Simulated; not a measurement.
A crystal relaxed with r2SCAN has space group I2_12_12_1 (No. 24) and a = 4.188 Å, b = 4.546 Å, c = 15.412 Å.

```tsv
atom	site	x	y	z
Xx	4c	0.5000	0.7500	0.8102
Xx	4c	0.0000	0.2500	0.5630
O	8d	0.2386	0.0786	0.6291
O	4a	0.3367	0.5000	0.7500
O	4b	0.2500	0.5686	0.0000
```

The r2SCAN gap is indirect, 6.19 eV (k = (0.010, -0.021, 0.427) to Γ), below the direct gap of 6.24 eV at Γ. The HSE06 gap is indirect, 7.35 eV (k = (0.010, -0.021, 0.427) to Γ), below the direct gap of 7.41 eV at Γ. The PBE0 gap is indirect, 8.12 eV (k = (0.010, -0.021, 0.427) to Γ), below the direct gap of 8.18 eV at Γ. Meshes: r2SCAN 8×8×8, HSE06 6×6×6, PBE0 6×6×6. r2SCAN's ε∞ is 2.5, 2.3 and 2.5 along x, y and z.

Task: Which element is Xx?
A. Ge
B. Si
C. C
D. Sn

Result: B. Xx is Si: SiO2 (started from an entry of an open crystallographic database). Si is surrounded by 4 O at 1.62–1.64 Å; Si is surrounded by 4 O at 1.63–1.65 Å; O is surrounded by 2 Si at 1.63–1.64 Å; O is surrounded by 2 Si at 1.62 Å; O is surrounded by 2 Si at 1.65 Å.

Calculated for a static, non-magnetic cell.

Where an edge lies off the special points, it is a point of the mesh or the k point where a search put PBE's edge or least direct gap, reused for the other functionals, whose own edges may lie a little apart.

Coordinates of k points refer to the reciprocal vectors of the primitive cell of the runs.

For a response run the program warns that the ground state's bands aren't all converged, so ε∞ carries an extra error.

Run times: 7 timed runs behind this (inputs of 12 atoms) took 58 s to 7.1 min of wall time each (median 3.2 min), on one NVIDIA H100 GPU, with 2 threads of AMD EPYC 7R13 (Zen 3). For example: r2SCAN single point, 58 s; PBE band structure, 94 s; r2SCAN relaxation, 2.4 min; PBE relaxation, 3.2 min; PBE0 single point, 3.7 min; HSE06 single point, 4.2 min. Each time covers all that its run computed. The hosts were shared, and the program was a development build.
